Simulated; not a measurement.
# TiClO (Pmmn): further runs, part 2 of 2

Earlier steps stand in the parts before.

## 3. Band structure, LDA

Contents of input.yaml:

```yaml
crystal:
  lattice:
    - [3.38, 0.0, 0.0]
    - [0.0, 3.79, 0.0]
    - [0.0, 0.0, 8.03]
  atoms:
    - { symbol: Ti, position: [0.5, 0.0, 0.878] }
    - { symbol: Ti, position: [0.0, 0.5, 0.122] }
    - { symbol: Cl, position: [0.0, 0.0, 0.68] }
    - { symbol: Cl, position: [0.5, 0.5, 0.32] }
    - { symbol: O, position: [0.0, 0.0, 0.065] }
    - { symbol: O, position: [0.5, 0.5, 0.935] }
kpoints:
  mp_grid: { grid: [8, 7, 4] }
  band_path:
    path:
      - [0.0, 0.0, 0.0]
      - [0.5, 0.0, 0.0]
      - [0.5, 0.5, 0.0]
      - [0.0, 0.5, 0.0]
      - [0.0, 0.0, 0.0]
      - [0.0, 0.0, 0.5]
      - [0.5, 0.0, 0.5]
      - [0.5, 0.5, 0.5]
    npoints: 10
scf:
  occupations: { method: fermi_dirac, width: 0.05 }
hamiltonian:
  xc: lda
  pseudopotentials: { kind: all_electron, lapw: { basis_error: 0.002 } }
output:
  forces: true
  stress: true
  eigenvalues: true
```

Potentials or basis: all-electron LAPW, scalar-relativistic.

Launch:

```bash
$ dft run input.yaml --threads 4 --pin off --max-ram 12288MiB --backend cpu --events-out ev --progress --plain --runs-dir out
```

The program printed:

```text
Warning: RAYON_NUM_THREADS=4 ignored (pool sized by the plan → 4); use --threads N
LAPW: plane waves up to 9.940 Å⁻¹, error target 2.0e-3 eV per atom; small_component_spin mean_spin; O in spheres of 0.907 Å, 8 of its electrons in bands, Dirac shells []; Cl in spheres of 1.043 Å, 15 of its electrons in bands, Dirac shells []; Ti in spheres of 1.043 Å, 20 of its electrons in bands, Dirac shells [] (how accurate: hamiltonian.pseudopotentials.lapw.basis_error, Limitations)
Engine: dft, aarch64-unknown-linux-gnu
Pseudopotentials: kind: all_electron
[... 59 lines left out ...]
--- Stress (GPa, compression-positive) ---
       -8.182293       0.000000       0.000000
        0.000000      -6.701717       0.000000
        0.000000       0.000000      -0.952798
  P = ⅓ Tr σ = -5.2789 GPa (-52.789 kbar)
--- Band table (eV; the first three rows and the last of 60) ---
  k-point 0: bands = ["-522.8080", "-522.8080", "-495.2681", "-495.2681", "-431.3241", "-431.3241", "-431.2214", "-431.2214", "-431.2172", "-431.2172", "-238.4612", "-238.4612", "-178.3674", "-178.3674", "-178.3411", "-178.3411", "-178.3159", "-178.3159", "-49.5340", "-49.5025", "-26.3220", "-26.2223", "-26.1220", "-26.0410", "-25.9868", "-25.9710", "-11.9006", "-11.0976", "-8.7038", "-8.6100", "1.5090", "1.5151", "1.5271", "2.1523", "2.9129", "3.0368", "3.4644", "3.7467", "3.8834", "4.0117", "4.1823", "4.5417", "7.7613", "7.9305", "8.2142", "8.7884", "9.5828", "9.7365", "10.3768", "10.4185", "10.5160", "10.5316"]
  k-point 1: bands = ["-522.8080", "-522.8080", "-495.2681", "-495.2681", "-431.3241", "-431.3241", "-431.2214", "-431.2214", "-431.2172", "-431.2172", "-238.4612", "-238.4612", "-178.3674", "-178.3674", "-178.3411", "-178.3411", "-178.3159", "-178.3159", "-49.5340", "-49.5025", "-26.3220", "-26.2223", "-26.1219", "-26.0410", "-25.9868", "-25.9710", "-11.8999", "-11.0977", "-8.7477", "-8.5657", "1.2882", "1.5271", "1.7280", "2.1561", "2.9989", "3.0731", "3.5165", "3.7230", "3.9187", "3.9805", "4.0018", "4.5220", "7.7728", "7.9307", "8.2070", "8.7881", "9.5536", "9.7621", "10.3270", "10.4416", "10.4725", "10.8178"]
  k-point 2: bands = ["-522.8080", "-522.8080", "-495.2681", "-495.2681", "-431.3241", "-431.3241", "-431.2214", "-431.2214", "-431.2172", "-431.2172", "-238.4612", "-238.4612", "-178.3674", "-178.3674", "-178.3411", "-178.3411", "-178.3159", "-178.3159", "-49.5340", "-49.5025", "-26.3220", "-26.2223", "-26.1219", "-26.0410", "-25.9868", "-25.9710", "-11.8992", "-11.0977", "-8.7764", "-8.5366", "1.1978", "1.5271", "1.8060", "2.1601", "2.9666", "3.4159", "3.5641", "3.6015", "3.7049", "3.9690", "3.9712", "4.5013", "7.7883", "7.9309", "8.1959", "8.7878", "9.5302", "9.7820", "10.3011", "10.4444", "10.5025", "11.0216"]
  k-point 59: bands = ["-522.8080", "-522.8080", "-495.2681", "-495.2681", "-431.3241", "-431.3241", "-431.2214", "-431.2214", "-431.2172", "-431.2172", "-238.4612", "-238.4612", "-178.3674", "-178.3674", "-178.3411", "-178.3411", "-178.3159", "-178.3159", "-49.5079", "-49.5079", "-26.3838", "-26.3838", "-26.0983", "-26.0983", "-26.0194", "-26.0194", "-10.8207", "-10.8207", "-8.2636", "-8.2636", "0.5100", "0.5100", "1.8772", "1.8772", "2.0826", "2.0826", "2.7519", "2.7519", "3.1045", "3.1045", "3.8716", "3.8716", "8.5622", "8.5622", "9.0543", "9.0543", "9.4250", "9.4250", "10.5020", "10.5020", "11.3896", "11.3896"]
```

Wall time 56 s (4 threads of Arm Neoverse V2, shared host); peak memory 1.1 GiB.

What came out:

* Free energy: -75494.7490 eV
* Pressure: -5.3 GPa
* Largest force: 1.932 eV/Å
* Band gap along the path: none (metal or under the smearing width)

Forces on the atoms (eV/Å):
```
Ti   0.000  0.000  1.932
Ti   0.000  0.000 -1.932
Cl   0.000  0.000 -0.815
Cl   0.000  0.000  0.815
O    0.000  0.000 -0.354
O    0.000  0.000  0.354
```

Levels at the corners of the path, in eV from the Fermi level:
| point | band 39 | band 40 | band 41 | band 42 | band 43 | band 44 | band 45 | band 46 | band 47 | band 48 |
| --- | --- | --- | --- | --- | --- | --- | --- | --- | --- | --- |
| Γ | -4.45 | -4.32 | -4.15 | -3.79 | -0.57 | -0.40 | -0.12 | 0.46 | 1.25 | 1.40 |
| X | -4.47 | -4.47 | -4.18 | -4.18 | 0.06 | 0.06 | 0.66 | 0.66 | 0.74 | 0.74 |
| S | -5.19 | -5.19 | -4.61 | -4.61 | 0.27 | 0.27 | 0.72 | 0.72 | 1.20 | 1.20 |
| Y | -4.66 | -4.66 | -4.43 | -4.43 | -0.49 | -0.49 | 0.98 | 0.98 | 1.05 | 1.05 |
| Γ | -4.45 | -4.32 | -4.15 | -3.79 | -0.57 | -0.40 | -0.12 | 0.46 | 1.25 | 1.40 |
| Z | -4.63 | -4.36 | -4.36 | -3.83 | -0.54 | -0.40 | -0.14 | 0.46 | 1.20 | 1.45 |
| U | -4.53 | -4.53 | -4.18 | -4.18 | 0.08 | 0.08 | 0.67 | 0.67 | 0.73 | 0.73 |
| R | -5.23 | -5.23 | -4.51 | -4.51 | 0.25 | 0.25 | 0.72 | 0.72 | 1.16 | 1.16 |

Caveat: the cell's inner coordinates are idealised or old, which leaves forces on the atoms; semilocal functionals often make such compounds metallic where correlation or magnetic order opens a gap, which also shifts bond lengths.

## 4. Band structure, r2SCAN

input.yaml: that of step 3 with these lines changed.

```diff
@@ -28,3 +28,3 @@
 hamiltonian:
-  xc: lda
+  xc: r2scan
   pseudopotentials: { kind: all_electron, lapw: { basis_error: 0.002 } }
```

Launch:

```bash
$ dft run input.yaml --threads 4 --pin off --max-ram 12288MiB --backend cpu --events-out ev --progress --plain --runs-dir out
```

Wall time 60 s (4 threads of Arm Neoverse V2, shared host); peak memory 1.2 GiB.

The run converged. Its results:

| Item | Value |
| --- | --- |
| Free energy | -75710.8246 eV |
| Pressure | 0.0 GPa |
| Largest force | 1.700 eV/Å |
| Band gap along the path | none (metal or under the smearing width) |

Forces on the atoms (eV/Å):
```
Ti   0.000  0.000  1.700
Ti   0.000  0.000 -1.700
Cl   0.000  0.000 -1.267
Cl   0.000  0.000  1.267
O    0.000  0.000 -0.312
O    0.000  0.000  0.312
```

Stress tensor (GPa, compression positive):
```
-2.62  0.00  0.00
 0.00 -1.83  0.00
 0.00  0.00  4.48
```

Levels at the corners of the path, in eV from the Fermi level:
| point | band 40 | band 41 | band 42 | band 43 | band 44 | band 45 | band 46 | band 47 |
| --- | --- | --- | --- | --- | --- | --- | --- | --- |
| Γ | -4.78 | -4.60 | -4.22 | -0.60 | -0.35 | -0.20 | 0.48 | 1.43 |
| X | -4.89 | -4.64 | -4.64 | 0.10 | 0.10 | 0.61 | 0.61 | 0.94 |
| S | -5.62 | -5.04 | -5.04 | 0.46 | 0.46 | 0.66 | 0.66 | 1.22 |
| Y | -5.11 | -4.85 | -4.85 | -0.55 | -0.55 | 1.04 | 1.04 | 1.20 |
| Γ | -4.78 | -4.60 | -4.22 | -0.60 | -0.35 | -0.20 | 0.48 | 1.43 |
| Z | -4.81 | -4.81 | -4.26 | -0.58 | -0.35 | -0.21 | 0.48 | 1.39 |
| U | -4.95 | -4.63 | -4.63 | 0.11 | 0.11 | 0.62 | 0.62 | 0.92 |
| R | -5.67 | -4.95 | -4.95 | 0.44 | 0.44 | 0.66 | 0.66 | 1.18 |

Caveat: the cell's inner coordinates are idealised or old, which leaves forces on the atoms; semilocal functionals often make such compounds metallic where correlation or magnetic order opens a gap, which also shifts bond lengths.

## 5. The runs side by side

```csv
level,cutoff (eV),pressure (GPa),largest force (eV/Å)
PBEsol,377,-1.8,1.84
LDA,376,-5.3,1.93
r2SCAN,377,0.0,1.70
```

Alike in all rows: task band structure; potentials or basis all-electron LAPW, scalar-relativistic; no spin polarisation; cell as given; k mesh 8 × 7 × 4; smearing fermi-dirac 0.05 eV; basis error allowed 0.002 eV/atom.

The pressure there spans -5.3 GPa (LDA) to 0.0 GPa (r2SCAN); a positive pressure means that this level wants a larger cell, a negative one a smaller.

Caveats: the cell's inner coordinates are idealised or old, which leaves forces on the atoms; semilocal functionals often make such compounds metallic where correlation or magnetic order opens a gap, which also shifts bond lengths; this functional lacks dispersion, which binds the layers, so the pressure and a relaxed spacing across them are unreliable (some runs).

Compare energies only between runs with the same functional and basis.

## 6. Against experiment

Step 2. Against the measured gap of TiClO, 2 eV (optical; quoted in “Unusual quasi-one-dimensional electron dispersions in the spin-1/2 quantum magnet TiOCl”, 2005, arxiv:cond-mat/0506203), the calculated 0.00 eV is off by -2.00 eV. So large a miss can be the level of theory's own, or it may mean another phase, state or a wrong row. The value is that of PBEsol, without temperature or zero-point motion. Semilocal functionals fall short of measured gaps as a rule.

Step 3. Measured gap of TiClO: 2 eV (optical; quoted in “Unusual quasi-one-dimensional electron dispersions in the spin-1/2 quantum magnet TiOCl”, 2005, arxiv:cond-mat/0506203). This calculation gives 0.00 eV (-2.00 eV). So large a miss can be the level of theory's own, or it may mean another phase, state or a wrong row. The value is that of LDA, without temperature or zero-point motion. Semilocal functionals fall short of measured gaps as a rule.

Step 4. Measured gap of TiClO: 2 eV (optical; quoted in “Unusual quasi-one-dimensional electron dispersions in the spin-1/2 quantum magnet TiOCl”, 2005, arxiv:cond-mat/0506203). This calculation gives 0.00 eV (-2.00 eV). So large a miss can be the level of theory's own, or it may mean another phase, state or a wrong row. The value is that of r2SCAN, without temperature or zero-point motion.
